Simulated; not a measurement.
# MgSe: equation of state with PBEsol

MgSe:

```
Se Mg
1.0
     0.00000    2.96893    2.96893
     2.96893    0.00000    2.96893
     2.96893    2.96893    0.00000
Se Mg
1 1
Direct
  0.75000 0.75000 0.75000
  0.00000 0.00000 0.00000
```

The cell comes from a database or a generator and needn't be the stable form of this composition.

| Item | Value |
| --- | --- |
| Program | unnamed code |
| Task | equation of state |
| Functional | PBEsol |
| Potentials or basis | built-in PAW |
| Cutoff | 420 eV |
| Density cutoff | 1680 eV |
| k mesh | 8 × 8 × 8 |
| Occupations | fermi-dirac, width 0.05 eV |
| Spin | no spin polarisation |

```yaml
Equilibrium_volume: 26.16 Å³/atom
Bulk_modulus: 48 GPa
Pressure_derivative_of_the_bulk_modulus: 4.1
```

Energy against volume, from the lowest point:
| volume (Å³/atom) | energy (meV/atom) |
| --- | --- |
| 24.600 | 15.31 |
| 25.123 | 6.52 |
| 25.646 | 1.54 |
| 26.170 | 0.00 |
| 26.693 | 1.56 |
| 27.216 | 5.93 |
| 27.740 | 12.83 |

All runs of the series together: 9.7 s on 2 threads of Intel(R) Xeon(R) Processor @ 2.70GHz, on a shared host.
